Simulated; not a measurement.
Simulated. Plane-wave DFT: an element X is put into a periodic supercell of the crystal below and the atoms relax. X is one of the candidates, and is told by the neutral defect's formation energy over the elements (uncorrected), its moments where the run had spin, and its relaxed neighbours, eight at most.

```
cell
1.0
    -3.2910    3.2910    2.9831
     3.2910   -3.2910    2.9831
     3.2910    3.2910   -2.9831
Hf Si O
2 2 8
Direct
  0.0000 0.0000 0.0000
  0.7500 0.2500 0.5000
  0.2500 0.7500 0.5000
  0.5000 0.5000 0.0000
  0.1333 0.3181 0.8152
  0.0681 0.7529 0.6848
  0.0681 0.3833 0.3152
  0.5029 0.3181 0.1848
  0.6819 0.4971 0.8152
  0.6167 0.9319 0.6848
  0.2471 0.9319 0.3152
  0.6819 0.8667 0.1848
```

- host atoms in supercell: 36
- functional: PBEsol
- wave cutoff: 420 eV
- k mesh: 2, 2, 2
- k shift: 0, 0, 0 mesh steps
- gaussian smearing: 0.02 eV
- start displacement: 0 angstrom
- electrons started on: no chosen atoms
- candidate elements: Li, S, Ca, Sc, Ti, Se
- found formation energy: 2.546 eV
- found largest move from host sites: 0.062 angstrom

```csv
supercell vector,supercell times a (host cell vectors),supercell times b (host cell vectors),supercell times c (host cell vectors)
A,1,0,1
B,0,1,1
C,-2,-2,-1
```

```csv
change element,change kind,change place a (host cell vectors),change place b (host cell vectors),change place c (host cell vectors)
X,on Hf,0,0,0
```

```tsv
found neighbour element	found neighbour distance (angstrom)
O	2.087
O	2.087
O	2.087
O	2.087
O	2.195
O	2.195
O	2.195
O	2.195
```

**Question.** Which element is X?

**Answer.** Ti.

Caveats: the atoms kept the symmetry of the start, so a distorted state could lie lower; the supercell is small.

Run times: 4 timed runs behind this (inputs of 12 to 36 atoms) needed 4.2 to 20 s of wall time each, on 8 threads of Arm Neoverse V2. For example: PBEsol single point (36 atoms), 4.2 s; PBEsol relaxation (36 atoms), 20 s; PBEsol cell relaxation (12 atoms), 20 s. Launch command: `dft run input.yaml --threads 8 --pin off --max-ram 16384MiB --backend cpu --events-out ev --progress --plain --runs-dir out`. This isn't a like-for-like benchmark. The machines were shared, so the times are rough. The program was a development build.
